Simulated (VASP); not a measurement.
# CSO (Cm) in VASP: equation of state, part 2 of 2

VASP 6.6.1.

## Step 4: Equation of state, PBE, 25.53 Å³/atom (volume scaled by 0.98)

INCAR

```
ALGO = Normal
EDIFF = 1E-7
ENCUT = 520
GGA = PE
ISIF = 2
ISMEAR = -1
LASPH = True
LCHARG = False
LREAL = False
LWAVE = False
NBANDS = 15
NELM = 60
PREC = Accurate
SIGMA = 0.05
```

KPOINTS

```
k-points
0
Gamma
  7 7 7
```

POSCAR

```
CSO
1.0
    2.5832610043     -3.6035122060      0.0000000000
    2.5832610043      3.6035122060      0.0000000000
   -0.9247415567      0.0000000000      4.1138260349
S O C
1 1 1
Direct
    0.3116820000      0.3116820000      0.9985050000
    0.7837420000      0.7837420000      0.4364290000
    0.5803870000      0.5803870000      0.2483450000
```

The run is started by

```console
$ cat potpaw_PBE.64/S/POTCAR potpaw_PBE.64/O/POTCAR potpaw_PBE.64/C/POTCAR > POTCAR
$ mpirun -np 1 vasp_std > vasp.out
```

Hardware: 1 thread of AMD EPYC 7R43 (Zen 3), shared host.

The run converged. Its results:

```
Free energy            : -19.8855 eV
Pressure               : 1.5 GPa
Largest force          : 0.742 eV/Å
Band gap on the k mesh : 4.97 eV, indirect (least direct gap 5.05 eV)
```

Caveat: the standard files for N, O and F lose accuracy on very short bonds; an odd mesh through Γ misses points on the zone boundary, where band edges often lie.

## Step 5: Equation of state, PBE, 26.57 Å³/atom (volume scaled by 1.02)

INCAR

```
SYSTEM = CSO
PREC     = Accurate       ! precision mode
ENCUT    = 520            ! plane-wave cutoff, eV
EDIFF    = 1E-7           ! SCF threshold, eV
ISMEAR   = -1             ! smearing method
SIGMA    = 0.05           ! smearing width, eV
LREAL    = .False.        ! projectors in reciprocal space
LASPH    = .True.         ! aspherical terms in the spheres
NELM     = 80             ! most SCF steps
ALGO     = Normal         ! electronic algorithm
ISIF     = 2              ! what is computed and relaxed
LWAVE    = .False.        ! write WAVECAR
LCHARG   = .False.        ! write CHGCAR
GGA      = PE             ! functional
NBANDS   = 15             ! bands
```

KPOINTS

```
regular mesh
0
Gamma
  7 7 7
  0 0 0
```

POSCAR

```
CSO
1.0
    2.6179397867     -3.6518872697      0.0000000000
    2.6179397867      3.6518872697      0.0000000000
   -0.9371556764      0.0000000000      4.1690517662
S O C
1 1 1
Direct
    0.3116820000      0.3116820000      0.9985050000
    0.7837420000      0.7837420000      0.4364290000
    0.5803870000      0.5803870000      0.2483450000
```

Potentials or basis: VASP PAW PBE potentials, release 64 (S, O, C).

The run is started by

```console
$ cat potpaw_PBE.64/S/POTCAR potpaw_PBE.64/O/POTCAR potpaw_PBE.64/C/POTCAR > POTCAR
$ mpirun -np 1 vasp_std > vasp.out
```

OUTCAR:

```text
SYSTEM = CSO
   PREC = Accurate
   ENCUT = 520
   EDIFF = 1E-7
   ISMEAR = -1
   LREAL = .False.
   LASPH = .True.
   NELM = 80
   ISIF = 2
   GGA = PE

 Found    100 irreducible k-points:

 Following reciprocal coordinates:
            Coordinates               Weight
  0.000000  0.000000  0.000000      1.000000
  0.142857  0.000000 -0.000000      4.000000
  0.285714  0.000000 -0.000000      4.000000
  0.428571 -0.000000  0.000000      4.000000
  0.142857  0.142857 -0.000000      2.000000
  0.285714  0.142857 -0.000000      4.000000
[... 188 lines left out ...]
  --------------------------------------------------------------------------------------
  -------------------------------------------------------------------------------------
  Total       -0.8210346     -0.0161254     -0.6796788      0.0000000      0.0000000     -0.9015630
  in kB      -16.5016635     -0.3240981    -13.6606083      0.0000000      0.0000000    -18.1201736
  external PRESSURE =     -10.1621233 kB  Pullay stress =       0.0000000 kB

 VOLUME and BASIS-vectors are now :
 -----------------------------------------------------------------------------
  energy-cutoff  :      520.00
  volume of cell :       79.72
      direct lattice vectors                 reciprocal lattice vectors
     2.617939787 -3.651887270  0.000000000     0.190989878 -0.136915508  0.042932364
     2.617939787  3.651887270  0.000000000     0.190989878  0.136915508  0.042932364
    -0.937155676  0.000000000  4.169051766     0.000000000  0.000000000  0.239862697

 POSITION                                       TOTAL-FORCE (eV/Angst)
 -----------------------------------------------------------------------------------
      0.69617      0.00000      4.16282         0.384087      0.000000      0.339259
      3.69458      0.00000      1.81950        -0.632686      0.000000     -0.543845
      2.80610      0.00000      1.03536         0.248599      0.000000      0.204585
 -----------------------------------------------------------------------------------
    total drift:                               -0.000496     -0.000000     -0.000172

  FREE ENERGIE OF THE ION-ELECTRON SYSTEM (eV)
  ---------------------------------------------------
  free  energy   TOTEN  =       -19.8910998154 eV

  energy  without entropy=      -19.8910998153  energy(sigma->0) =      -19.89109982
```

OSZICAR:

```text
N       E                     dE             d eps       ncg     rms          rms(c)
DAV:   1     0.835599998474E+02    0.83560E+02   -0.69828E+03  3000   0.885E+02
DAV:   2    -0.139507180501E+02   -0.97511E+02   -0.91274E+02  4229   0.193E+02
DAV:   3    -0.210250138019E+02   -0.70743E+01   -0.70358E+01  3399   0.571E+01
DAV:   4    -0.211008300838E+02   -0.75816E-01   -0.75791E-01  4008   0.711E+00
DAV:   5    -0.211021820735E+02   -0.13520E-02   -0.13520E-02  3812   0.903E-01    0.161E+01
DAV:   6    -0.200686429381E+02    0.10335E+01   -0.25793E+00  3224   0.163E+01    0.825E+00
DAV:   7    -0.199152163719E+02    0.15343E+00   -0.32053E-01  3784   0.682E+00    0.546E+00
DAV:   8    -0.198970578889E+02    0.18158E-01   -0.21219E-01  3679   0.281E+00    0.101E+00
DAV:   9    -0.198914138050E+02    0.56441E-02   -0.11155E-02  3987   0.107E+00    0.482E-01
DAV:  10    -0.198911207130E+02    0.29309E-03   -0.59625E-03  3679   0.474E-01    0.158E-01
DAV:  11    -0.198910689737E+02    0.51739E-04   -0.25805E-04  3658   0.138E-01    0.363E-02
DAV:  12    -0.198910924139E+02   -0.23440E-04   -0.34674E-05  3693   0.455E-02    0.153E-02
DAV:  13    -0.198910995660E+02   -0.71520E-05   -0.51969E-06  3441   0.172E-02    0.505E-03
DAV:  14    -0.198910998217E+02   -0.25570E-06   -0.27015E-07  4050   0.479E-03    0.224E-03
DAV:  15    -0.198910998154E+02    0.63098E-08   -0.72460E-08  2788   0.260E-03
   1 F= -.19891100E+02 E0= -.19891100E+02  d E =-.261519E-10
```

What came out:

```yaml
Free_energy: -19.8911 eV
Pressure: -1.0 GPa
Largest_force: 0.834 eV/Å
Band_gap_on_the_k_mesh: 4.87 eV, indirect (least direct gap 4.95 eV)
```

Caveat: the standard files for N, O and F lose accuracy on very short bonds; an odd mesh through Γ misses points on the zone boundary, where band edges often lie.

## Step 6: Equation of state, PBE, 27.09 Å³/atom (volume scaled by 1.04)

INCAR

```
SYSTEM = CSO
  ALGO = Normal
  EDIFF = 1E-7
  ENCUT = 520
  GGA = PE
  ISIF = 2
  ISMEAR = -1
  LASPH = .TRUE.
  LCHARG = .FALSE.
  LREAL = .FALSE.
  LWAVE = .FALSE.
  NBANDS = 15
  NELM = 80
  PREC = Accurate
  SIGMA = 0.05
```

KPOINTS

```
k-points
0
G
  7 7 7
  0 0 0
```

POSCAR

```
CSO
1.0
    2.6349398721     -3.6756014879      0.0000000000
    2.6349398721      3.6756014879      0.0000000000
   -0.9432412734      0.0000000000      4.1961242895
S O C
1 1 1
Direct
    0.3116820000      0.3116820000      0.9985050000
    0.7837420000      0.7837420000      0.4364290000
    0.5803870000      0.5803870000      0.2483450000
```

Potentials or basis: VASP PAW PBE potentials, release 64 (S, O, C).

The run is started by

```console
$ cat potpaw_PBE.64/S/POTCAR potpaw_PBE.64/O/POTCAR potpaw_PBE.64/C/POTCAR > POTCAR
$ mpirun -np 1 vasp_std > vasp.out
```

Hardware: 1 thread of AMD EPYC 7R43 (Zen 3), shared host.

The run converged. Its results:

* Free energy: -19.8767 eV
* Pressure: -2.1 GPa
* Largest force: 1.546 eV/Å
* Band gap on the k mesh: 4.82 eV, indirect (least direct gap 4.90 eV)

Caveat: the standard files for N, O and F lose accuracy on very short bonds; an odd mesh through Γ misses points on the zone boundary, where band edges often lie; forces of over 1 eV/Å show positions far from the minimum, so gaps and moduli don't describe the material at rest.

## Step 7: Equation of state, PBE, 27.61 Å³/atom (volume scaled by 1.06)

INCAR

```
SYSTEM = CSO
ALGO     = Normal         ! electronic algorithm
EDIFF    = 1E-7           ! SCF threshold, eV
ENCUT    = 520            ! plane-wave cutoff, eV
GGA      = PE             ! functional
ISIF     = 2              ! what is computed and relaxed
ISMEAR   = -1             ! smearing method
LASPH    = .TRUE.         ! aspherical terms in the spheres
LCHARG   = .FALSE.        ! write CHGCAR
LREAL    = .FALSE.        ! projectors in reciprocal space
LWAVE    = .FALSE.        ! write WAVECAR
NBANDS   = 15             ! bands
NELM     = 80             ! most SCF steps
PREC     = Accurate       ! precision mode
SIGMA    = 0.05           ! smearing width, eV
```

KPOINTS is that of step 6.

POSCAR

```
CSO
1.0
    2.6517233811     -3.6990135936      0.0000000000
    2.6517233811      3.6990135936      0.0000000000
   -0.9492493415      0.0000000000      4.2228519164
S O C
1 1 1
Direct
    0.3116820000      0.3116820000      0.9985050000
    0.7837420000      0.7837420000      0.4364290000
    0.5803870000      0.5803870000      0.2483450000
```

The run is started by

```console
$ cat potpaw_PBE.64/S/POTCAR potpaw_PBE.64/O/POTCAR potpaw_PBE.64/C/POTCAR > POTCAR
$ mpirun -np 1 vasp_std > vasp.out
```

Hardware: 1 thread of AMD EPYC 7R43 (Zen 3), shared host.

It converged, with:

| Property | Result |
| --- | --- |
| Free energy | -19.8523 eV |
| Pressure | -3.1 GPa |
| Largest force | 2.212 eV/Å |
| Band gap on the k mesh | 4.77 eV, indirect (least direct gap 4.84 eV) |

Caveat: the standard files for N, O and F lose accuracy on very short bonds; an odd mesh through Γ misses points on the zone boundary, where band edges often lie; forces of over 1 eV/Å show positions far from the minimum, so gaps and moduli don't describe the material at rest.

## Step 8: Equation of state, PBE

This step only gathers the single runs of the series.

Results:

```
Equilibrium volume                        : 26.16 Å³/atom
Bulk modulus at fixed shape and positions : 61 GPa
Pressure derivative of the bulk modulus   : 3.8
```

Energy against volume, from the lowest point:
| volume (Å³/atom) | energy (meV/atom) |
| --- | --- |
| 24.488 | 22.80 |
| 25.009 | 10.42 |
| 25.530 | 2.97 |
| 26.051 | 0.00 |
| 26.572 | 1.10 |
| 27.093 | 5.89 |
| 27.614 | 14.03 |

Caveat: the standard files for N, O and F lose accuracy on very short bonds; the cell was scaled at fixed shape and fractional positions, which overstates the stiffness of a crystal with free parameters, most of all of layers and chains.
